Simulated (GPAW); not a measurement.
## HgS: equation of state with PBE

Crystal: HgS.

```
Hg S
1.0
     0.00000    2.92585    2.92585
     2.92585    0.00000    2.92585
     2.92585    2.92585    0.00000
Hg S
1 1
Direct
  0.00000 0.00000 0.00000
  0.75000 0.75000 0.75000
```

Measurements of this composition are mostly on another form, of space group No. 152.

```yaml
Program: GPAW 26.7.0
Task: equation of state
Functional: PBE
Potentials_or_basis: PAW data sets generated in the run's folder for this functional
Cutoff: 600 eV
Basis: pw
k_mesh: 6 × 6 × 6
Occupations: fermi-dirac, width 0.05 eV
Spin: no spin polarisation
Maxiter: 150
Eos_scales: "[0.94, 0.96, 0.98, 1.0, 1.02, 1.04, 1.06]"
```

```
Equilibrium volume : 27.13 Å³/atom (rough: see the caveat)
Bulk modulus       : 50 GPa (rough)
```

Energy against volume, from the lowest point:
| volume (Å³/atom) | energy (meV/atom) |
| --- | --- |
| 23.544 | 96.09 |
| 24.045 | 67.65 |
| 24.546 | 44.91 |
| 25.047 | 27.28 |
| 25.548 | 14.23 |
| 26.049 | 5.29 |
| 26.550 | 0.00 |

It took 61 s on 1 thread of Arm Neoverse V2, on a shared host, peak memory 0.22 GiB.

Caveat: the minimum lies near or beyond the end of the volumes run. The run has no spin-orbit coupling, so splittings on Hg are missing.
